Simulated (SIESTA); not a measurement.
Crystal: Bi2O3.

```
Bi O
1.0
     3.85352    0.00000    0.00000
    -1.92676    3.33725    0.00000
     0.00000    0.00000    5.92726
Bi O
2 3
Direct
  0.33333 0.66667 0.24352
  0.66667 0.33333 0.75648
  0.00000 0.00000 0.00000
  0.33333 0.66667 0.63152
  0.66667 0.33333 0.36848
```

Measurements of this composition are mostly on another form, of space group No. 14.

| Item | Value |
| --- | --- |
| Program | SIESTA 5.4.2 |
| Task | single point |
| Functional | PBE |
| Potentials or basis | PseudoDojo 0.4 standard (PBE files) |
| Basis | DZP (energy shift 0.002 Ry) |
| Grid cutoff | 800 Ry |
| Energy shift | 0.002 Ry |
| k mesh | 8 × 8 × 5 |
| Occupations | fermi-dirac, width 0.05 eV |
| Spin | no spin polarisation |

On this cell: pressure 8.2 GPa; largest force 0.682 eV/Å; band gap on the k mesh 1.27 eV, indirect (least direct gap 1.71 eV).

The same run follows on a disturbed copy (atoms moved at random, drawn with an rms of 0.05 Å):

```
Bi O
1.0
     3.85352    0.00000    0.00000
    -1.92676    3.33725    0.00000
     0.00000    0.00000    5.92726
Bi O
2 3
Direct
  0.33399 0.66540 0.24856
  0.66904 0.32950 0.76043
  0.00334 0.01002 0.99167
  0.32752 0.65847 0.63777
  0.65584 0.32165 0.36780
```

What does the disturbed cell give?

The energy moves by +5.6 meV/atom; pressure 8.5 GPa; largest force 0.771 eV/Å; band gap on the k mesh 1.25 eV, indirect (least direct gap 1.71 eV).

Forces on the atoms (eV/Å):
```
Bi  -0.084 -0.214 -0.736
Bi  -0.118 -0.085  0.721
O   -0.041 -0.222  0.310
O    0.091  0.189 -0.250
O    0.153  0.332 -0.046
```

Stress tensor (GPa, compression positive):
```
 8.31 -0.11 -0.01
-0.11  8.90  0.11
-0.01  0.11  8.40
```

Caveats: semicore shells carry a single zeta, which can move pressures by several GPa and volumes by a few percent; spin-orbit coupling is left out, which as a rule narrows the gap of such compounds by several tenths of an eV; an odd mesh through Γ misses points on the zone boundary, where band edges often lie; the basis of atomic orbitals isn't converged, which shifts pressures, moduli and gaps.

Of two timed runs behind this (PBE single point; inputs of 5 atoms), the shorter took 1.9 min of wall time and the longer 2.1 min, on one thread of Arm Neoverse V1. Launch command of the longer: `siesta < Bi2O3.fdf > Bi2O3.out 2>&1`. The hosts were shared, so the times are rough.
